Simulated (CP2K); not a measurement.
# In2Pt (Damiaoite) under changes of volume

One of the cells (21.479 Å³/atom); the others are scaled copies at fixed shape and fractional positions:

```
CELL_PARAMETERS angstrom
4.50003 0.00000 0.00000
2.25001 3.89714 0.00000
2.25001 1.29905 3.67426
ATOMIC_POSITIONS crystal
Pt 0.00000 0.00000 0.00000
In 0.75000 0.75000 0.75000
In 0.25000 0.25000 0.25000
```

```yaml
Program: CP2K 2026.2
Functional: PBEsol
Potentials_or_basis: POTENTIAL_UZH Pt GTH-PBE-q18, In GTH-PBE-q13; TZVP-MOLOPT-PBE-GTH basis
Density_cutoff: 6123 eV
k_mesh: 7 × 7 × 7
Occupations: fermi-dirac, width 0.05 eV
Spin: no spin polarisation
```

```tsv
volume (Å³/atom)	energy over the lowest point (meV/atom)	pressure (GPa)
20.190	46.59	10.1
20.620	?	?
21.049	8.93	4.1
21.479	1.29	1.6
21.908	0.00	-0.6
22.338	4.33	-2.6
22.767	13.64	-4.3
```

Problem. What does the run at 20.620 Å³/atom give?

Solution. Energy over the lowest point 23.73 meV/atom; pressure 6.9 GPa.

Worked out: A Birch-Murnaghan fit of order 3 (a polynomial in V^(-2/3)) to the other rows has its minimum at 21.79 Å³/atom with B0 = V·E''(V) = 110 GPa and B' = 5.1. It gives 23.70 meV/atom at 20.620 Å³/atom, against the run's 23.73, and -dE/dV = 7.0 GPa, against 6.9.

Energies are extrapolated to zero smearing.

Caveats: the potentials were made for another functional, which shifts forces and pressure; the basis of atomic orbitals isn't converged, which shifts pressures, moduli and gaps.

Timing: 7 timed runs behind this (PBEsol single point; inputs of 3 atoms) needed 1.9 to 2.3 min of wall time each (median 2 min), on one thread of Intel Xeon Platinum 8488C (Sapphire Rapids). Launch command: `OMP_NUM_THREADS=1 cp2k.psmp -i in2pt_eos.inp -o in2pt_eos.out`. The hosts were shared with other jobs.
